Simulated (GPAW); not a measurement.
Runs of GPAW 26.7.0 on SbAs. The structure is trigonal, space group R3m (No. 160). Conventional cell: a = 4.065 Å, b = 4.065 Å, c = 11.150 Å, α = 90.00°, β = 90.00°, γ = 120.00°. Sb (site symmetry 3m) has 3 As at 2.73 Å as nearest neighbours. As (site symmetry 3m) is surrounded by 3 Sb at 2.73 Å. The cell is a database's computed one.

```csv
task,level,potentials or basis,spin,cell,k mesh,smearing,optimizer,fmax,max steps,band path,band points,gap on the mesh (eV),pressure (GPa),relaxed volume (Å³/atom),largest force (eV/Å)
relaxation of cell and atoms,BP86+D3(BJ),"PAW data sets generated in the run's folder for this functional, pw",off,relaxed,6 × 6 × 6,fermi-dirac 0.05 eV,BFGS,0.05 eV/Å,60,-,-,none,0.0,(b),0.01
band structure,vdW-DF-cx,"GPAW PAW data sets (gpaw-data 1.2.1), pw","SOC, no magnetisation",as given,6 × 6 × 6,fermi-dirac 0.05 eV,-,-,-,"GLB1,BZGX,QFP1Z,LP",80,-,-,-,0.18
single point,PBE,"GPAW PAW data sets (gpaw-data 1.2.1), pw",off,as given,8 × 8 × 8,gaussian 0.012 eV,-,-,-,-,-,none,1.0,-,0.16
relaxation of cell and atoms,PBE+D3(BJ),"GPAW PAW data sets (gpaw-data 1.2.1), pw",off,relaxed,6 × 6 × 6,fermi-dirac 0.05 eV,LBFGS,0.05 eV/Å,100,-,-,none,-0.1,(a),0.05
band structure,r2SCAN,"GPAW PAW data sets (gpaw-data 1.2.1), pw",off,as given,8 × 8 × 8,fermi-dirac 0.05 eV,-,-,-,"GLB1,BZGX,QFP1Z,LP",100,-,-0.3,-,0.07
```

Alike in all rows: cutoff (eV) 600.

Fill in the values left out.

(a) 25.08; (b) 23.73.

Caveats: the real-space grid changes only in steps as the cell moves (some runs); pairwise dispersion overbinds metals, which lowers pressure and volume (some runs); the PAW data sets were made with another functional, which shifts forces and pressure a little (some runs); spin-orbit coupling was added after a scalar SCF, so levels and gaps hold it while energy, forces, pressure and moments don't (some runs); this program's spin-orbit splittings come out too wide for heavy elements (some runs); spin-orbit coupling is left out, which moves the levels of the heavy elements (some runs).

A k mesh can miss the band edges, and rows without SOC leave out spin-orbit coupling on As, Sb.

A gap of «none» marks a metal or a gap under the smearing width.

Wall-clock times with 2 atoms in the input: PBE single point, 30 s; vdW-DF-cx band structure, 59 s; PBE+D3(BJ) cell relaxation, 2.1 min; BP86+D3(BJ) cell relaxation, 2.9 min; r2SCAN band structure, 3.8 min. They ran on one thread of Arm Neoverse V1 or Arm Neoverse V2. The times give a sense of scale, and aren't a controlled comparison. The hosts were shared with other jobs.
